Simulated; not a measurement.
The system is CsTiS2.

```
Cs Ti S
1.0
     1.86508    1.07680    7.96478
    -1.86508    1.07680    7.96478
     0.00000   -2.15360    7.96478
Cs Ti S
1 1 2
Direct
  0.83316 0.83316 0.83316
  0.00248 0.00248 0.00248
  0.39182 0.39182 0.39182
  0.61254 0.61254 0.61254
```

The cell comes from a database or a generator and needn't be the stable form of this composition.

| Property | Result |
| --- | --- |
| Program | unnamed code |
| Task | single point |
| Functional | PBE |
| Potentials or basis | built-in PAW |
| Cutoff | 420 eV (not typed: the program's choice for these potentials) |
| k mesh | 8 × 8 × 8 |
| Occupations | fermi-dirac, width 0.05 eV |
| Spin | no spin polarisation |

On this cell: pressure -0.9 GPa; largest force 0.067 eV/Å; band gap on the k mesh none (metal or under the smearing width).

The same run follows on a disturbed copy (atoms moved at random, drawn with an rms of 0.05 Å):

```
CELL_PARAMETERS angstrom
1.86508 1.07680 7.96478
-1.86508 1.07680 7.96478
0.00000 -2.15360 7.96478
ATOMIC_POSITIONS crystal
Cs 0.83530 0.81698 0.84875
Ti 0.01470 0.97840 0.01730
S 0.38554 0.39230 0.40132
S 0.59540 0.62860 0.61126
```

What changes?

The energy (extrapolated to zero smearing) moves by +7.7 meV/atom; pressure -1.1 GPa; largest force 0.383 eV/Å; band gap on the k mesh none (metal or under the smearing width).

Forces on the atoms (eV/Å):
```
Cs  -0.088  0.040 -0.011
Ti  -0.347  0.091 -0.136
S    0.159 -0.041 -0.095
S    0.275 -0.090  0.243
```

Stress tensor (GPa, compression positive):
```
-1.51  0.09 -0.29
 0.09 -1.51  0.11
-0.29  0.11 -0.29
```

Run times: of two timed runs behind this (PBE single point; inputs of 4 atoms), the shorter needed 7.6 s of wall time and the longer 20 s, on 2 threads of Arm Neoverse V2. Launch command: `dft run input.yaml --threads 2 --pin off --max-ram 5120MiB --backend cpu --events-out ev --progress --plain --runs-dir out`. The hosts were shared, and the program was a development build.
